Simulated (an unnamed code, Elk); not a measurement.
# Spin–orbit splittings in Pd

```
CELL_PARAMETERS angstrom
0.00000 1.94490 1.94490
1.94490 0.00000 1.94490
1.94490 1.94490 0.00000
ATOMIC_POSITIONS crystal
Pd 0.00000 0.00000 0.00000
```

The geometry is COD entry 9008478, unchecked; take it as a test cell.

Spin polarisation is left out, and whether a magnetic state lies lower isn't shown here.

Methods: DFT, PBE, all-electron APW+lo, Dirac cores, scalar-relativistic bands (Elk 11.2.3 with local patches); DFT, PBE, all-electron APW+lo, Dirac cores, scalar-relativistic bands with second-variational spin-orbit coupling (Elk 11.2.3 with local patches).

Sampling and basis: a Γ-centred 14×14×14 k mesh, Fermi–Dirac smearing of 0.0816 eV, R·Kmax = 8 on the mean sphere radius, lmax = 10, no spin polarisation; the unnamed code's LAPW agrees with Elk's plain run of this crystal in finding no gap (where the two part, Elk's levels and gaps are left out).

Levels between -6 and 4 eV, each run counted from its own valence-band top where it has a gap, else its Fermi level. Scalar levels are listed once for both spins; with the coupling every spinor state is counted. Levels near the edges of the range can cross them.

(1) At Γ (0.000, 0.000, 0.000) the scalar-relativistic levels are -2.87 (×3), -1.24 (×2). What are they with spin–orbit coupling?

(2) At X (0.500, 0.000, 0.500) the scalar-relativistic levels are -5.45, -5.15, -0.07, 0.28 (×2), 3.31. What are they with spin–orbit coupling?

(3) At L (0.500, 0.500, 0.500) the scalar-relativistic levels are -5.35, -2.93 (×2), -0.04 (×2), 0.96. What are they with spin–orbit coupling?

Answers

(1) -3.02 (×4), -2.71 (×2), -1.23 (×4).

(2) -5.48 (×2), -5.18 (×2), -0.13 (×2), 0.15 (×2), 0.44 (×2), 3.30 (×2).

(3) -5.37 (×2), -3.12 (×2), -2.78 (×2), -0.15 (×2), 0.05 (×2), 0.95 (×2).

Wall times: unnamed code, 23 s on one thread (processor not recorded). Some hosts were shared, so the times are rough. The unnamed code was a development build.
